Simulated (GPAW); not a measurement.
Wanted: an ASE script for a GPAW 26.7.0 run.

```yaml
Task: single point
Functional: PBEh(alpha)
Potentials_or_basis: GPAW PAW data sets (gpaw-data 1.2.1)
Cutoff: 450 eV
Basis: pw
k_mesh: 3 × 3 × 3
Occupations: fermi-dirac, width 0.05 eV
Spin: no spin polarisation
Maxiter: 60
Ranks: 4
exact-exchange_share: 0.2
```

The structure of GeSe lies in POSCAR:

```
GeSe
1.0
    0.0000000000      2.8084536552      2.8084536552
    2.8084536552      0.0000000000      2.8084536552
    2.8084536552      2.8084536552      0.0000000000
Se Ge
1 1
Direct
    0.5000000000      0.5000000000      0.5000000000
    0.0000000000      0.0000000000      0.0000000000
```

Measurements of this composition are mostly on another form, of space group No. 62.

These files were run (other wordings do the same):

run.py

```python
from ase.dft.bandgap import bandgap
from ase.io import read, write
from ase.parallel import parprint
from gpaw import GPAW, PW

atoms = read('POSCAR')

calc = GPAW(mode=PW(450),
            xc={'name': '0.800_GGA_X_PBE+1.0_GGA_C_PBE', 'fraction': 0.2, 'omega': 0.0, 'backend': 'pw'},
            kpts={'size': (3, 3, 3), 'gamma': True},
            occupations={'name': 'fermi-dirac', 'width': 0.05},
            nbands=10,
            convergence={'density': 1e-05, 'energy': 1e-05},
            maxiter=60,
            txt='gpaw.txt')
atoms.calc = calc
energy = atoms.get_potential_energy()
calc.write('gs.gpw')
write('result.traj', atoms)
parprint(f'Energy: {energy:.6f} eV')
parprint('Fermi level:', round(calc.get_fermi_level(), 4), 'eV')
parprint(f'Gap: {bandgap(calc)[0]:.4f} eV, direct: {bandgap(calc, direct=True)[0]:.4f} eV')
```

Potentials or basis: GPAW PAW data sets (gpaw-data 1.2.1), pw.

Launch:

```bash
$ OMP_NUM_THREADS=1 mpirun -n 4 gpaw python run.py
```

Wall time 47 s on 4 MPI ranks on Arm Neoverse V1 (shared host), peak memory 0.16 GiB a rank.
